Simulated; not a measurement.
**YbSe: the effect of Hubbard term**

YbSe:

```xyz
2
Lattice="0.0000 2.9335 2.9335 2.9335 0.0000 2.9335 2.9335 2.9335 0.0000" Properties=species:S:1:pos:R:3 pbc="T T T"
Yb    0.0000    0.0000    0.0000
Se    2.9335    2.9335    2.9335
```

Alike in all runs:

- Program: an electronic-structure code
- Task: projected density of states
- Functional: PBEsol
- Potentials or basis: built-in PAW
- Cutoff: 420 eV
- Density cutoff: 1680 eV
- k mesh: 8 × 8 × 8
- Occupations: fermi-dirac, width 0.05 eV
- Spin: collinear spin, ferromagnetic start
- Starting moments: [1.0, 0.0] μB
- Hubbard projectors: ortho-atomic (the default)
- Double counting: fll (the default)

Problem. One run gave: gap on the mesh none; pressure -2.2 GPa. Which Hubbard term did it use?
A. Yb f U = 2 eV
B. Yb f U = 1 eV
C. Yb f U = 4 eV
D. Yb f U = 3 eV
E. Yb f U = 8 eV

Solution. A.

```csv
Hubbard term,gap on the mesh (eV),pressure (GPa)
none,none,-3.6
Yb f U = 1 eV,none,-2.9
Yb f U = 2 eV,none,-2.2
Yb f U = 3 eV,0.10,-1.6
Yb f U = 4 eV,0.36,-1.2
Yb f U = 5 eV,0.62,-0.8
Yb f U = 6 eV,0.84,-0.6
Yb f U = 8 eV,1.16,-0.1
```

Caveats: spin-orbit coupling is left out, which moves the levels of the heavy elements; the PAW data sets come from PBE, with cores solved anew for the run's functional, which leaves a small shift of forces and pressure; the magnetic or orbital state may not be the lowest (some runs); without U or exact exchange the f levels are misplaced, which can close gaps and shift moments and volumes (some runs).

A k mesh can miss the band edges.

A gap of «none» marks a metal or a gap under the smearing width.

Not every run made on this cell is shown here.

Timing: 8 timed runs behind this (inputs of 2 atoms) took 6 to 46 s of wall time each (median 30 s), on 2 threads of Arm Neoverse V2. Launch command: `dft run input.yaml --threads 2 --pin off --max-ram 5632MiB --backend cpu --events-out ev --progress --plain --runs-dir out`. The hosts were shared with other jobs. The program was a development build.
